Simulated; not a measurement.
# SrCd under strain

Theory: DFT PBEsol, scalar-relativistic, plane waves, PAW. Settings: 420 eV cutoff, 14×14×14 k-mesh, Gaussian smearing of 0.10 eV, no spin polarisation.

Reference structure (relaxed):

```
CELL_PARAMETERS angstrom
3.97980 0.00000 0.00000
0.00000 3.97980 0.00000
0.00000 0.00000 3.97980
ATOMIC_POSITIONS crystal
Sr 0.50000 0.50000 0.50000
Cd 0.00000 0.00000 0.00000
```

Deformation: biaxial strain in the a-b plane, with the length and tilt of c and the atoms relaxed, all within the symmetry that the strain leaves. Energies are extrapolated to zero smearing.

| strain (%) | ΔE (meV/atom) | a (Å) | b (Å) | c (Å) |
| --- | --- | --- | --- | --- |
| -6.0 | 32.0 | 3.741 | 3.741 | 4.261 |
| -4.0 | 15.2 | 3.821 | 3.821 | 4.141 |
| -2.0 | 3.7 | 3.900 | 3.900 | 4.046 |
| +0.0 | 0.0 | 3.980 | 3.980 | 3.980 |
| +2.0 | 3.9 | 4.059 | 4.059 | 3.910 |
| +4.0 | 14.7 | 4.139 | 4.139 | 3.840 |
| +6.0 | 31.2 | 4.219 | 4.219 | 3.778 |

Task: What stiffness (1/V) d²E/dε² at zero strain does a cubic fit over all points give?

Result: A cubic fit gives (1/V) d²E/dε² = 89 GPa at zero strain (twice the biaxial modulus).

Task: How does the free axis c answer a small strain?

Result: Between the innermost points its strain is -0.86 times the applied one.

Wall time of the runs with 2 atoms in the input, where recorded: PBEsol single point, 1.9 s; PBEsol cell relaxation (6 runs), 20 to 25 s each. They ran on one thread of AMD EPYC 9R45 (Zen 5). Each time covers all that its run computed. The hosts were shared, so the times are rough. The program was a development build.
